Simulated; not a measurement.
BPd$_{2}$: course of a relaxation

Computed with DFT PBEsol, scalar-relativistic, plane waves, PAW. Run with 420 eV cutoff, 8×8×12 k-mesh, Gaussian smearing of 0.10 eV, no spin polarisation.

What was changed: relaxed at 3 GPa.

Command:

```bash
dft run input.yaml --threads 1 --pin off --max-ram 2560MiB --backend cpu --events-out ev --progress --plain --runs-dir out
```

Input:

```yaml
crystal:
  lattice:
    - [4.6567804299, 0.0, 0.0]
    - [0.0, 5.033724248, 0.0]
    - [0.0, 0.0, 3.0875083705]
  atoms:
    - { symbol: B, position: [0.0, 0.0, 0.0] }
    - { symbol: B, position: [0.5, 0.5, 0.5] }
    - { symbol: Pd, position: [0.2527230725, 0.3445926508, 0.0] }
    - { symbol: Pd, position: [0.7472769275, 0.6554073492, 0.0] }
    - { symbol: Pd, position: [0.7527230725, 0.1554073492, 0.5] }
    - { symbol: Pd, position: [0.2472769275, 0.8445926508, 0.5] }
basis:
  ecutwfc: 420
kpoints:
  mp_grid: { grid: [8, 8, 12] }
hamiltonian:
  xc: pbesol
scf:
  occupations: { method: gaussian, width: 0.1 }
output:
  forces: true
  stress: true
  eigenvalues: true
relax:
  adjacent_minimum: "off"
  f_tol: 0.008
  max_steps: 50
  cell: { stress_tol: 0.08, p_target: 3.0 }
```

F is the free energy. Steps run on the plane waves of an earlier cell, but the last one, and at times one on the way, on a freshly chosen basis, so a repeated geometry can differ a little in energy. The relaxation lowers the enthalpy F + PV at the target pressure, so F itself can rise.

Steps:

```
step F − F(1) (eV) largest force component (eV/Å) V (Å³/atom) P (GPa)
   1         0.0000                           0.109       12.062     6.49
   2        -0.0316                           0.039       12.247     2.87
   3        -0.0307                           0.018       12.234     2.99
   4        -0.0303                           0.002       12.229     3.01
   5        -0.0310                           0.002       12.229     3.00
```

Relaxed structure:

```cif
data_structure
_symmetry_space_group_name_H-M 'P 1'
_symmetry_Int_Tables_number 1
_cell_length_a 4.6768
_cell_length_b 5.0637
_cell_length_c 3.0984
_cell_angle_alpha 90.000
_cell_angle_beta 90.000
_cell_angle_gamma 90.000
_cell_volume 73.38
loop_
_atom_site_label
_atom_site_type_symbol
_atom_site_fract_x
_atom_site_fract_y
_atom_site_fract_z
_atom_site_occupancy
B1 B 0.00000 0.00000 0.00000 1
B2 B 0.50000 0.50000 0.50000 1
Pd1 Pd 0.25112 0.34510 0.00000 1
Pd2 Pd 0.74888 0.65490 0.00000 1
Pd3 Pd 0.75112 0.15490 0.50000 1
Pd4 Pd 0.24888 0.84510 0.50000 1
```

It takes space group Pnnm (No. 58, orthorhombic). The conventional cell has a = 4.677 Å, b = 5.064 Å, c = 3.098 Å, α = 90.00°, β = 90.00°, γ = 90.00°. B (site symmetry 2/m) has 6 Pd at 2.09 to 2.11 Å as nearest neighbours. Around Pd (site symmetry m) lie 3 B at 2.09 to 2.11 Å.

The run converged. Time: 2.1 min on 1 thread of Arm Neoverse V2 (shared host), peak memory 0.64 GiB.